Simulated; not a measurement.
# Sr3Sn13Ir4: relaxation and properties

Aim: for Sr3Sn13Ir4, find the equilibrium cell.

Program: an electronic-structure code. Level of theory: DFT PBE, scalar-relativistic, plane waves, PAW. These are calculated values, not measurements.

## Step 1: Starting point

It takes space group Pm-3n (No. 223, cubic). Conventional cell: a = 9.880 Å, b = 9.880 Å, c = 9.880 Å, α = 90.00°, β = 90.00°, γ = 90.00°. Sr (site symmetry -4m2) is surrounded by 12 Sn at 3.47 to 3.51 Å and 4 Ir at 3.49 Å. Around Sn (site symmetry m-3) lie 12 Sn at 3.32 Å. Sn (site symmetry m) is surrounded by 2 Ir at 2.70 Å and 1 Sn at 3.01 Å. Ir (site symmetry 32) is surrounded by 6 Sn at 2.70 Å.

Coordinates:

```cif
data_structure
_symmetry_space_group_name_H-M 'P 1'
_symmetry_Int_Tables_number 1
_cell_length_a 9.8801
_cell_length_b 9.8801
_cell_length_c 9.8801
_cell_angle_alpha 90.000
_cell_angle_beta 90.000
_cell_angle_gamma 90.000
_cell_volume 964.46
loop_
_atom_site_label
_atom_site_type_symbol
_atom_site_fract_x
_atom_site_fract_y
_atom_site_fract_z
_atom_site_occupancy
Sr1 Sr 0.00000 0.50000 0.25000 1
Sr2 Sr 0.50000 0.75000 0.00000 1
Sr3 Sr 0.25000 0.00000 0.50000 1
Sr4 Sr 0.00000 0.50000 0.75000 1
Sr5 Sr 0.50000 0.25000 0.00000 1
Sr6 Sr 0.75000 0.00000 0.50000 1
Sn1 Sn 0.00000 0.00000 0.00000 1
Sn2 Sn 0.50000 0.50000 0.50000 1
Sn3 Sn 0.15234 0.70098 0.00000 1
Sn4 Sn 0.29902 0.00000 0.15234 1
Sn5 Sn 0.00000 0.84766 0.29902 1
Sn6 Sn 0.84766 0.29902 0.00000 1
Sn7 Sn 0.70098 0.00000 0.84766 1
Sn8 Sn 0.00000 0.15234 0.70098 1
Sn9 Sn 0.15234 0.29902 0.00000 1
Sn10 Sn 0.29902 0.00000 0.84766 1
Sn11 Sn 0.84766 0.70098 0.00000 1
Sn12 Sn 0.70098 0.00000 0.15234 1
Sn13 Sn 0.00000 0.15234 0.29902 1
Sn14 Sn 0.00000 0.84766 0.70098 1
Sn15 Sn 0.65234 0.50000 0.20098 1
Sn16 Sn 0.79902 0.65234 0.50000 1
Sn17 Sn 0.50000 0.79902 0.34766 1
Sn18 Sn 0.34766 0.50000 0.79902 1
Sn19 Sn 0.20098 0.34766 0.50000 1
Sn20 Sn 0.50000 0.20098 0.65234 1
Sn21 Sn 0.65234 0.50000 0.79902 1
Sn22 Sn 0.79902 0.34766 0.50000 1
Sn23 Sn 0.34766 0.50000 0.20098 1
Sn24 Sn 0.20098 0.65234 0.50000 1
Sn25 Sn 0.50000 0.79902 0.65234 1
Sn26 Sn 0.50000 0.20098 0.34766 1
Ir1 Ir 0.25000 0.75000 0.25000 1
Ir2 Ir 0.75000 0.25000 0.75000 1
Ir3 Ir 0.25000 0.25000 0.75000 1
Ir4 Ir 0.75000 0.75000 0.25000 1
Ir5 Ir 0.75000 0.25000 0.25000 1
Ir6 Ir 0.25000 0.75000 0.75000 1
Ir7 Ir 0.75000 0.75000 0.75000 1
Ir8 Ir 0.25000 0.25000 0.25000 1
```

Source of the structure: the Materials Project (structure only).

(A quick probe on a coarse mesh, which set the mesh and smearing, is not shown.)

## Step 3: Full relaxation

Input file input.yaml:

```yaml
crystal:
  lattice:
    - [9.8801163634, 0.0, 0.0]
    - [0.0, 9.8801163634, 0.0]
    - [0.0, 0.0, 9.8801163634]
  atoms:
    - { symbol: Sr, position: [0.0, 0.5, 0.25] }
    - { symbol: Sr, position: [0.5, 0.75, 0.0] }
    - { symbol: Sr, position: [0.25, 0.0, 0.5] }
    - { symbol: Sr, position: [0.0, 0.5, 0.75] }
    - { symbol: Sr, position: [0.5, 0.25, 0.0] }
    - { symbol: Sr, position: [0.75, 0.0, 0.5] }
    - { symbol: Sn, position: [0.0, 0.0, 0.0] }
    - { symbol: Sn, position: [0.5, 0.5, 0.5] }
    - { symbol: Sn, position: [0.1523431, 0.70097862, 0.0] }
    - { symbol: Sn, position: [0.29902138, 0.0, 0.1523431] }
    - { symbol: Sn, position: [0.0, 0.8476569, 0.29902138] }
    - { symbol: Sn, position: [0.8476569, 0.29902138, 0.0] }
    - { symbol: Sn, position: [0.70097862, 0.0, 0.8476569] }
    - { symbol: Sn, position: [0.0, 0.1523431, 0.70097862] }
    - { symbol: Sn, position: [0.1523431, 0.29902138, 0.0] }
    - { symbol: Sn, position: [0.29902138, 0.0, 0.8476569] }
    - { symbol: Sn, position: [0.8476569, 0.70097862, 0.0] }
    - { symbol: Sn, position: [0.70097862, 0.0, 0.1523431] }
    - { symbol: Sn, position: [0.0, 0.1523431, 0.29902138] }
    - { symbol: Sn, position: [0.0, 0.8476569, 0.70097862] }
    - { symbol: Sn, position: [0.6523431, 0.5, 0.20097862] }
    - { symbol: Sn, position: [0.79902138, 0.6523431, 0.5] }
    - { symbol: Sn, position: [0.5, 0.79902138, 0.3476569] }
    - { symbol: Sn, position: [0.3476569, 0.5, 0.79902138] }
    - { symbol: Sn, position: [0.20097862, 0.3476569, 0.5] }
    - { symbol: Sn, position: [0.5, 0.20097862, 0.6523431] }
    - { symbol: Sn, position: [0.6523431, 0.5, 0.79902138] }
    - { symbol: Sn, position: [0.79902138, 0.3476569, 0.5] }
    - { symbol: Sn, position: [0.3476569, 0.5, 0.20097862] }
    - { symbol: Sn, position: [0.20097862, 0.6523431, 0.5] }
    - { symbol: Sn, position: [0.5, 0.79902138, 0.6523431] }
    - { symbol: Sn, position: [0.5, 0.20097862, 0.3476569] }
    - { symbol: Ir, position: [0.25, 0.75, 0.25] }
    - { symbol: Ir, position: [0.75, 0.25, 0.75] }
    - { symbol: Ir, position: [0.25, 0.25, 0.75] }
    - { symbol: Ir, position: [0.75, 0.75, 0.25] }
    - { symbol: Ir, position: [0.75, 0.25, 0.25] }
    - { symbol: Ir, position: [0.25, 0.75, 0.75] }
    - { symbol: Ir, position: [0.75, 0.75, 0.75] }
    - { symbol: Ir, position: [0.25, 0.25, 0.25] }
basis:
  ecutwfc: 420
kpoints:
  mp_grid: { grid: [4, 4, 4] }
hamiltonian:
  xc: pbe
scf:
  occupations: { method: gaussian, width: 0.1 }
output:
  forces: true
  stress: true
  eigenvalues: true
  write_density: true
  write_potential: true
  elf: true
  volumetric_format: npy
relax:
  adjacent_minimum: "off"
  f_tol: 0.005
  max_steps: 80
  cell: { stress_tol: 0.05 }
```

Launch:

```sh
dft run input.yaml --threads 8 --pin off --max-ram 22528MiB --backend cpu --events-out ev --progress --plain --runs-dir out
```

What does the calculation give? Wanted: relaxed cell; volume; formation energy.

The runs gave:

```
                                                               quantity                                                                      value
                                                           relaxed cell  a = 9.949 Å, b = 9.949 Å, c = 9.949 Å, α = 90.00°, β = 90.00°, γ = 90.00°
                                                   space group (0.01 Å)                                                            Pm-3n (No. 223)
                                                                 volume                                                              24.62 Å³/atom
formation energy (elements from runs with the same settings, not shown)                                                              -0.43 eV/atom
```

**Reading.** The cell grew by 2.1 % in volume on relaxing. Measured lattice constant a of Sr3Sn13Ir4: 9.7968 Å (quoted in “Electronic and atomic structures of the Sr3Ir4Sn13 single crystal: A possible charge density wave material”, 2017, pmc:5247704). This calculation gives 9.949 Å (+1.6 %). That is the cell relaxed with PBE, without thermal expansion or zero-point motion. Spin-orbit coupling is left out for Ir.

**Sources of the measured values.**

“Electronic and atomic structures of the Sr3Ir4Sn13 single crystal: A possible charge density wave material”, 2017, pmc:5247704 quotes, for a bulk crystal of Sr3Sn13Ir4: lattice constant a 9.7968 Å.

Wall times with 40 atoms in the input: PBE single point, 14 s; PBE cell relaxation, 3.6 min. They ran on 8 threads of Arm Neoverse V2. Each time covers all that its run computed. The hosts were shared, and the program was a development build.
